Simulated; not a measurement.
SiO2:

```xyz
12
Lattice="5.1868 0.0000 0.0000 0.0000 8.4647 0.0000 -2.5511 0.0000 4.5616" Properties=species:S:1:pos:R:3 pbc="T T T"
Si    2.8854    4.7705    1.4338
Si   -0.2497    0.5382    3.1278
Si    0.3064    3.7142    2.9541
Si    2.3294    7.9466    1.6075
O     2.6048    6.3582    1.5237
O     0.9268    8.1694    2.3892
O     0.4167    4.3360    4.4412
O     0.0309    2.1258    3.0380
O     1.7089    3.9370    2.1724
O     2.2191    0.1036    0.1205
O    -0.8831    4.4579    2.1482
O     3.5188    0.2255    2.4134
```

The cell comes from a database or a generator and needn't be the stable form of this composition.

* Program: an electronic-structure code
* Task: relaxation of cell and atoms
* Functional: RPBE
* Dispersion: D3(BJ)
* Potentials or basis: built-in PAW
* Cutoff: 420 eV (not typed: the program's choice for these potentials)
* k mesh: 6 × 3 × 6
* Occupations: fermi-dirac, width 0.05 eV
* Spin: no spin polarisation

At the start: volume 16.69 Å³/atom.

**Question.** Where does the relaxation end?

**Answer.** It ends after 20 steps and the volume is 13.58 Å³/atom (-18.6 %); space group C222_1 (No. 20, to 0.05 Å).

The path:
| step | energy change (eV) | largest force (eV/Å) | volume (Å³) |
| --- | --- | --- | --- |
| 1 | 0.0000 | 0.1257 | 200.28 |
| 2 | -0.0194 | 0.1806 | 198.93 |
| 3 | -0.1341 | 0.3621 | 191.19 |
| 4 | -0.2526 | 0.3770 | 184.42 |
| 5 | -0.3384 | 0.0677 | 175.75 |
| 6 | -0.4143 | 0.1459 | 172.67 |
| 7 | -0.4281 | 0.1750 | 170.76 |
| 8 | -0.5107 | 0.2208 | 168.21 |
| 9 | -0.5652 | 0.0786 | 166.67 |
| 10 | -0.5811 | 0.2158 | 166.49 |
| 11 | -0.5919 | 0.0092 | 166.09 |
| 12 | -0.5933 | 0.0841 | 166.07 |
| 13 | -0.5947 | 0.0513 | 165.75 |
| 14 | -0.5945 | 0.0011 | 165.92 |
| 15 | -0.5618 | 0.0013 | 165.92 |
| 16 | -0.5735 | 0.0054 | 163.27 |
| 17 | -0.5734 | 0.0020 | 163.31 |
| 18 | -0.5662 | 0.0021 | 163.31 |
| 19 | -0.5675 | 0.0008 | 162.95 |
| 20 | -0.5664 | 0.0008 | 162.95 |

Final structure:
```
CELL_PARAMETERS angstrom
4.71048 0.00000 -0.02152
0.00000 8.03062 0.00000
-2.33571 0.00000 4.31836
ATOMIC_POSITIONS crystal
Si 0.78144 0.56456 0.32280
Si 0.21856 0.06456 0.67720
Si 0.45868 0.43794 0.67728
Si 0.54132 0.93794 0.32272
O 0.64177 0.75125 0.28352
O 0.43385 0.93693 0.59222
O 0.76563 0.50123 0.00006
O 0.35823 0.25125 0.71648
O 0.56615 0.43693 0.40778
O 0.23437 0.00123 0.99994
O 0.15842 0.56558 0.59231
O 0.84158 0.06558 0.40769
```

Caveat: the volume moved by over 15 %; the plane-wave basis is chosen anew once the cell has moved, so the energies of steps on either side of that aren't comparable; the pressure holds a Pulay correction of +0.5 GPa for the finite cutoff; the PAW data sets come from PBE, with cores solved anew for the run's functional, which leaves a small shift of forces and pressure.

Timing: the RPBE+D3(BJ) cell relaxation behind this (12 atoms in its input) took 99 s of wall time on 4 threads of Intel Xeon 6975P-C (Granite Rapids), with a peak memory of 0.74 GiB. Command: `dft run input.yaml --threads 4 --pin off --max-ram 11264MiB --backend cpu --events-out ev --progress --plain --runs-dir out`. The host was shared, and the program was a development build.
